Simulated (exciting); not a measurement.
RbCl:

```
Rb Cl
1.0
     3.93597    0.00000    0.00000
     0.00000    3.93597    0.00000
     0.00000    0.00000    3.93597
Rb Cl
1 1
Direct
  0.00000 0.00000 0.00000
  0.50000 0.50000 0.50000
```

Measurements of this composition are mostly on another form, of space group No. 225.

* Program: exciting sodium
* Task: single point
* Functional: PBE
* Potentials or basis: all-electron LAPW+lo, shipped species files, valence relativity iora*
* rgkmax: 7
* k mesh: 7 × 7 × 7
* Occupations: fermi-dirac, width 0.05 eV
* Spin: no spin polarisation
* gmaxvr (cutoff of density and potential): 14 1/bohr
* lmaxapw (and lmaxmat): 10
* lmaxvr: 8
* nempty: 10
* Valence relativity: iora*
* epsengy: 1e-06 Ha
* epspot: 1e-06 Ha
* maxscl: 80
* Muffin-tin radii: Rb 2.29, Cl 1.9 bohr

On this cell: largest force zero by symmetry; band gap on the k mesh 5.01 eV, indirect (least direct gap 5.08 eV).

The same run follows on a disturbed copy (atoms moved at random, drawn with an rms of 0.05 Å):

```
Rb Cl
1.0
     3.93597    0.00000    0.00000
     0.00000    3.93597    0.00000
     0.00000    0.00000    3.93597
Rb Cl
1 1
Direct
  0.00691 0.01004 0.99409
  0.50768 0.51469 0.51125
```

Problem. What changes?

Solution. The energy moves by +0.9 meV/atom; largest force 0.064 eV/Å; band gap on the k mesh 5.01 eV, indirect (least direct gap 5.08 eV).

Forces on the atoms (eV/Å):
```
Rb   0.003  0.017  0.062
Cl  -0.003 -0.017 -0.062
```

Caveats: an odd mesh through Γ misses points on the zone boundary, where band edges often lie.

Cost: of two timed runs behind this (PBE single point; inputs of 2 atoms), the shorter took 48 s of wall time and the longer 8.4 min, on one thread of Intel Xeon 6975P-C (Granite Rapids). Launch command: `OMP_NUM_THREADS=1 exciting_smp`. The hosts were shared with other jobs, which can slow a run.
